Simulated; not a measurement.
Input and command of a plane-wave DFT calculation:

```yaml
crystal:
  lattice:
    - [4.0921664495, 0.0, 0.0]
    - [0.0, 4.0921664495, 0.0]
    - [0.0, 0.0, 3.901463547]
  atoms:
    - { symbol: Sc, position: [0.0, 0.0, 0.0] }
    - { symbol: F, position: [0.5, 0.0, 0.0] }
    - { symbol: F, position: [0.0, 0.5, 0.0] }
    - { symbol: F, position: [0.0, 0.0, 0.5] }
basis:
  ecutwfc: 420
kpoints:
  mp_grid: { grid: [6, 6, 6] }
hamiltonian:
  xc: lda
scf:
  occupations: { method: gaussian, width: 0.02 }
output:
  forces: true
  stress: true
  eigenvalues: true
relax:
  adjacent_minimum: "off"
  f_tol: 0.008
  max_steps: 40
  cell: { stress_tol: 0.015, fix: [a, b, gamma] }
```

```bash
dft run input.yaml --threads 1 --pin off --max-ram 2560MiB --backend cpu --events-out ev --progress --plain --runs-dir out
```

Processor: Intel(R) Xeon(R) Processor @ 2.70GHz, 1 thread, on a host shared with other jobs.

**Question.** How long does it run, and how much memory does it take?

**Answer.** About 35 s on 1 thread of Intel(R) Xeon(R) Processor @ 2.70GHz, with other jobs on the host, peak memory 0.37 GiB. It solves 20 bands at 40 k points (the mesh reduced by symmetry) with about 1333 plane waves (on the last cell), in 48 SCF iterations over 9 ionic steps.
